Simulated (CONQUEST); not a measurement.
Cu2O (Cuprite):

```
CELL_PARAMETERS angstrom
4.26000 0.00000 0.00000
0.00000 4.26000 0.00000
0.00000 0.00000 4.26000
ATOMIC_POSITIONS crystal
Cu 0.74106 0.23844 0.25084
Cu 0.23665 0.74585 0.25011
Cu 0.75575 0.75453 0.75562
Cu 0.24860 0.25484 0.74473
O 0.50465 0.50802 0.50324
O 0.99968 0.00252 0.00127
```

The cell isn't the ideal one: atoms moved at random, drawn with an rms of 0.05 Å.

Base run:

```yaml
Program: CONQUEST 1.3
Functional: PBE
Potentials_or_basis: PseudoDojo NC PBE, DZP, multi-site functions of range 5 bohr, grid cutoff 150 Ha
k_mesh: 5 × 5 × 5
Occupations: fermi-dirac, width 0.05 eV
Spin: no spin polarisation
```

Its results: band gap on the k mesh 0.66 eV, direct; pressure 9.3 GPa; largest force 0.712 eV/Å.

The run is repeated on the same cell with these changes: potentials or basis from PseudoDojo NC PBE, DZP, multi-site functions of range 5 bohr, grid cutoff 150 Ha to PseudoDojo NC PBE, DZP, grid cutoff 150 Ha; k mesh from 5 × 5 × 5 to 6 × 6 × 6. What comes out?

Band gap on the k mesh 0.52 eV, direct; pressure 5.4 GPa; largest force 0.626 eV/Å.

Caveats: the basis of atomic orbitals isn't converged, which shifts pressures, moduli and gaps; multi-site functions contract the basis, which raises the energy a little and makes forces and stress less exact (some runs).

A k mesh can miss the band edges.

Cost: of two timed runs behind this (PBE single point), the shorter took 1.7 min of wall time and the longer 2.7 min, on one thread of AMD EPYC 9R45 (Zen 5) or Intel Xeon Platinum 8259CL (Skylake/Cascade Lake). Launch command of the longer: `OMP_NUM_THREADS=1 Conquest`. The hosts were shared with other jobs, which can slow a run.
